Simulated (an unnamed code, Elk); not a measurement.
Files that Elk wrote for MgAu, in atomic units. Theory: Elk 11.2.3 with local patches, DFT, PBE, all-electron APW+lo, Dirac cores, scalar-relativistic bands.

```
CELL_PARAMETERS angstrom
3.27354 0.00000 0.00000
0.00000 3.27354 0.00000
0.00000 0.00000 3.27354
ATOMIC_POSITIONS crystal
Mg 0.50000 0.50000 0.50000
Au 0.00000 0.00000 0.00000
```

Structure from Materials Project entry mp-437 (possibly hypothetical), not relaxed further.

The runs use a Γ-centred 9×9×9 k mesh, Fermi–Dirac smearing of 0.0816 eV, R·Kmax = 8 on the mean sphere radius, lmax = 10, no spin polarisation; Elk's stock basis has no local orbital for empty d or f shells, so empty levels can lie too high; the unnamed code's LAPW agrees with Elk's plain run of this crystal in finding no gap (where the two part, Elk's levels and gaps are left out).

LINENGY.OUT

```
Species : 1 (Mg), atom : 1
 APW functions :
  l = 0, energy derivative = 0 :   0.1500000000    
  l = 1, energy derivative = 0 :   0.1500000000    
  l = 2, energy derivative = 0 :   0.1500000000    
  l = 3, energy derivative = 0 :   0.1500000000    
  l = 4, energy derivative = 0 :   0.1500000000    
  l = 5, energy derivative = 0 :   0.1500000000    
  l = 6, energy derivative = 0 :   0.1500000000    
  l = 7, energy derivative = 0 :   0.1500000000    
  l = 8, energy derivative = 0 :   0.1500000000    
  l = 9, energy derivative = 0 :   0.1500000000    
  l = 10, energy derivative = 0 :   0.1500000000    
 local-orbital functions :
  l.o. = 1, l = 0, energy derivative = 0 :   0.1500000000    
  l.o. = 1, l = 0, energy derivative = 1 :   0.1500000000    
  l.o. = 2, l = 1, energy derivative = 0 :   0.1500000000    
  l.o. = 2, l = 1, energy derivative = 1 :   0.1500000000    
  l.o. = 3, l = 0, energy derivative = 0 :   0.1500000000    
  l.o. = 3, l = 0, energy derivative = 0 :   -2.524003489    
  l.o. = 4, l = 1, energy derivative = 0 :   0.1500000000    
  l.o. = 4, l = 1, energy derivative = 0 :   -1.301838115    
  l.o. = 5, l = 1, energy derivative = 0 :   0.1500000000    
  l.o. = 5, l = 1, energy derivative = 1 :   0.1500000000    
  l.o. = 5, l = 1, energy derivative = 2 :   0.1500000000    
Species : 2 (Au), atom : 1
 APW functions :
  l = 0, energy derivative = 0 :   0.1500000000    
  l = 1, energy derivative = 0 :   0.1500000000    
  l = 2, energy derivative = 0 :   0.1500000000    
  l = 3, energy derivative = 0 :   0.1500000000    
  l = 4, energy derivative = 0 :   0.1500000000    
  l = 5, energy derivative = 0 :   0.1500000000    
  l = 6, energy derivative = 0 :   0.1500000000    
  l = 7, energy derivative = 0 :   0.1500000000    
  l = 8, energy derivative = 0 :   0.1500000000    
  l = 9, energy derivative = 0 :   0.1500000000    
  l = 10, energy derivative = 0 :   0.1500000000    
 local-orbital functions :
  l.o. = 1, l = 0, energy derivative = 0 :   0.1500000000    
  l.o. = 1, l = 0, energy derivative = 1 :   0.1500000000    
  l.o. = 2, l = 1, energy derivative = 0 :   0.1500000000    
  l.o. = 2, l = 1, energy derivative = 1 :   0.1500000000    
  l.o. = 3, l = 2, energy derivative = 0 :   0.1500000000    
  l.o. = 3, l = 2, energy derivative = 1 :   0.1500000000    
  l.o. = 4, l = 3, energy derivative = 0 :   0.1500000000    
  l.o. = 4, l = 3, energy derivative = 1 :   0.1500000000    
  l.o. = 5, l = 3, energy derivative = 0 :   0.1500000000    
  l.o. = 5, l = 3, energy derivative = 0 :   -2.648304514    
  l.o. = 6, l = 1, energy derivative = 0 :   0.1500000000    
  l.o. = 6, l = 1, energy derivative = 0 :   -1.851123105    
  l.o. = 7, l = 2, energy derivative = 0 :   0.1500000000    
  l.o. = 7, l = 2, energy derivative = 0 :   0.1221856298    
  l.o. = 8, l = 3, energy derivative = 0 :   0.1500000000    
  l.o. = 8, l = 3, energy derivative = 1 :   0.1500000000    
  l.o. = 8, l = 3, energy derivative = 2 :   0.1500000000
```

EVALCORE.OUT

```
Species :    1 (Mg), atom :    1
 n =  1, l =  0, k =  1 :   -45.87486059    
Species :    2 (Au), atom :    1
 n =  1, l =  0, k =  1 :   -2963.800403    
 n =  2, l =  0, k =  1 :   -522.2542522    
 n =  2, l =  1, k =  1 :   -500.7171918    
 n =  2, l =  1, k =  2 :   -433.2465688    
 n =  3, l =  0, k =  1 :   -123.0130128    
 n =  3, l =  1, k =  1 :   -113.3485636    
 n =  3, l =  1, k =  2 :   -98.45807460    
 n =  3, l =  2, k =  2 :   -82.45000733    
 n =  3, l =  2, k =  3 :   -79.25024581    
 n =  4, l =  0, k =  1 :   -26.44649474    
 n =  4, l =  1, k =  1 :   -22.32669932    
 n =  4, l =  1, k =  2 :   -18.75562503    
 n =  4, l =  2, k =  2 :   -12.02505201    
 n =  4, l =  2, k =  3 :   -11.36002477    
 n =  5, l =  0, k =  1 :   -3.639448989
```

(1) The reference level, the Fermi level, lies at 0.26274 Ha. How far below it, in eV, is the 1s level of the first atom?

Results:

(1) 1255.5 eV.

Wall-clock times with 2 atoms in the input: unnamed code, 38 s on one thread of Arm Neoverse V1. The unnamed code was a development build.
